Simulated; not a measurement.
# A series in volume per atom on Mg

All results are calculated. Periodic Kohn-Sham DFT of a crystal at fixed atoms; pressure and stress are positive in compression; the energy is the free energy less that of spherical unpolarised free atoms; site moments are those in the method's own spheres, positive along +z.

Cell of the first row (space group Fm-3m, No. 225):
```
Mg
1.0
      0.0000     2.1984     2.1984
      2.1984     0.0000     2.1984
      2.1984     2.1984     0.0000
Mg
1
Direct
  0.00000 0.00000 0.00000
```

Settings of every row: method all-electron LAPW; functional PBE; relativity scalar; k mesh 16x16x16; filling fermi-dirac; smearing width 0.03 eV; basis error target 1 meV/atom; nucleus gaussian.

Atom start moment: 0 on all atoms.

Limits: the cell comes from a prototype or a list of computed structures and needn't be the stable phase.

| row | volume per atom (Å³) | pressure (GPa) | energy less free atoms (eV/atom) |
| --- | --- | --- | --- |
| 1 | 21.251 | 3.506 | -1.465 |
| 2 | 21.262 | 3.48 | -1.4652 |
| 3 | 21.703 | 2.526 | -1.4735 |
| 4 | 22.155 | 1.635 | -1.4793 |
| 5 | 22.381 | 1.221 | -1.4813 |
| 6 | 22.607 | ? | ? |
| 7 | 22.833 | 0.45 | -1.4836 |
| 8 | 23.059 | 0.091 | -1.484 |
| 9 | 23.512 | -0.577 | -1.4833 |
| 10 | 23.964 | -1.183 | -1.4808 |

Question: what pressure and energy less free atoms should row 6 give?

Worked fit of pressure. Take u = (V_r/V)^(2/3) − 1 with V_r = 22.381 Å³ an atom, which is twice the finite (Eulerian) strain; such expansions in the strain, on which the Birch-Murnaghan equation of state is built, carry the rest volume and the bulk modulus. The shown rows have u = 0.03514, 0.03479, 0.02072, 0.00679, 0, -0.01324, -0.0197, -0.03233, -0.04454. Least squares give pressure = 1.2213 + 60.124 × u + 138.39 × u² GPa; a straight line predicts inner rows, each left out in turn, worse (root mean square 0.089 against 0.00083 GPa). The rows lie off it by 0.001, -0.001, 0.000, -0.001, 0.000, 0.000, 0.000, 0.001, -0.001. The pressure vanishes at u = -0.0214, or V = 23.12 Å³ an atom, and there the bulk modulus at fixed shape and fractions is B = −V dP/dV = (2/3)(1 + u) dP/du = 35.4 GPa. The withheld row has u = -0.00668, so the fit gives 1.2213 + 60.124 × (-0.00668) + 138.39 × (-0.00668)² = 0.826 GPa.

The calculation gave 0.826 GPa. The fit meets it to the printed digit.

Worked fit of energy less free atoms. Take u = (V_r/V)^(2/3) − 1 with V_r = 22.381 Å³ an atom, which is twice the finite (Eulerian) strain; such expansions in the strain, on which the Birch-Murnaghan equation of state is built, carry the rest volume and the bulk modulus. The shown rows have u = 0.03514, 0.03479, 0.02072, 0.00679, 0, -0.01324, -0.0197, -0.03233, -0.04454. Least squares give energy less free atoms = −1.4813 + 0.2545 × u + 5.967 × u² eV/atom; a straight line predicts inner rows, each left out in turn, worse (root mean square 0.0039 against 2.7e-05 eV/atom). All shown rows lie on it to the printed digit. Its lowest point lies at u = -0.0213, or V = 23.12 Å³ an atom, and the curvature there gives the bulk modulus at fixed shape and fractions, B = (4/9)(1 + u)² E″(u)/V = 35.2 GPa. The withheld row has u = -0.00668, so the fit gives −1.4813 + 0.2545 × (-0.00668) + 5.967 × (-0.00668)² = -1.4827 eV/atom.

The calculation gave -1.4827 eV/atom. The fit meets it to the printed digit.

Cost: 10 timed runs behind this needed 2.8 to 4.2 s of wall time each (median 3.2 s), on one thread of Arm Neoverse V2. Launch command: `dft run input.yaml --threads 1 --pin off --max-ram 3072MiB --backend cpu --events-out ev --progress --plain --runs-dir out`. The hosts were shared with other jobs. The program was a development build.
